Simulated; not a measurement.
The system is PdPt.

```
Pt Pd
1.0
     1.38340    0.79871    4.56037
    -1.38340    0.79871    4.56037
     0.00000   -1.59741    4.56037
Pt Pd
1 1
Direct
  0.50000 0.50000 0.50000
  0.00000 0.00000 0.00000
```

The cell comes from a database or a generator and needn't be the stable form of this composition.

- Program: an electronic-structure code
- Task: relaxation of cell and atoms
- Functional: HSEsol
- Potentials or basis: built-in PAW
- Cutoff: 420 eV (not typed: the program's choice for these potentials)
- k mesh: 6 × 6 × 6
- Occupations: fermi-dirac, width 0.05 eV
- Spin: no spin polarisation

At the start: volume 15.12 Å³/atom.

Q: How do energy, volume and symmetry change on relaxing?

A: It ends after 8 steps and the volume is 14.48 Å³/atom (-4.2 %); space group R-3m (No. 166, to 0.05 Å).

The path:
| step | energy change (eV) | largest force (eV/Å) | volume (Å³) |
| --- | --- | --- | --- |
| 1 | 0.0000 | 0.0000 | 30.23 |
| 2 | -0.0440 | 0.0000 | 29.11 |
| 3 | -0.0456 | 0.0000 | 28.91 |
| 4 | -0.0457 | 0.0000 | 28.93 |
| 5 | -0.0457 | 0.0000 | 28.95 |
| 6 | -0.0443 | 0.0000 | 28.95 |
| 7 | -0.0443 | 0.0000 | 28.95 |
| 8 | -0.0443 | 0.0000 | 28.95 |

Final structure:
```yaml
crystal:
  lattice:
    - [1.37158, 0.79188, 4.44255]
    - [-1.37158, 0.79188, 4.44255]
    - [0.00000, -1.58377, 4.44255]
  atoms:
    - { symbol: Pt, position: [0.50000, 0.50000, 0.50000] }
    - { symbol: Pd, position: [0.00000, 0.00000, 0.00000] }
```

Caveat: the k mesh is coarse (spacing up to 0.44 Å⁻¹), so the values aren't converged, least of all with exact exchange; the plane-wave basis is chosen anew once the cell has moved, so the energies of steps on either side of that aren't comparable; the PAW data sets come from PBE, with cores solved anew for the run's functional, which leaves a small shift of forces and pressure.

Cost: a run of the HSEsol cell relaxation behind this (2 atoms in its input) took 3.1 min on 2 threads of Arm Neoverse V1, with a peak memory of 1.2 GiB. The command was `dft run input.yaml --threads 2 --pin off --max-ram 5632MiB --backend cpu --events-out ev --progress --plain --runs-dir out`. The host was shared, so the time is rough. The program was a development build.
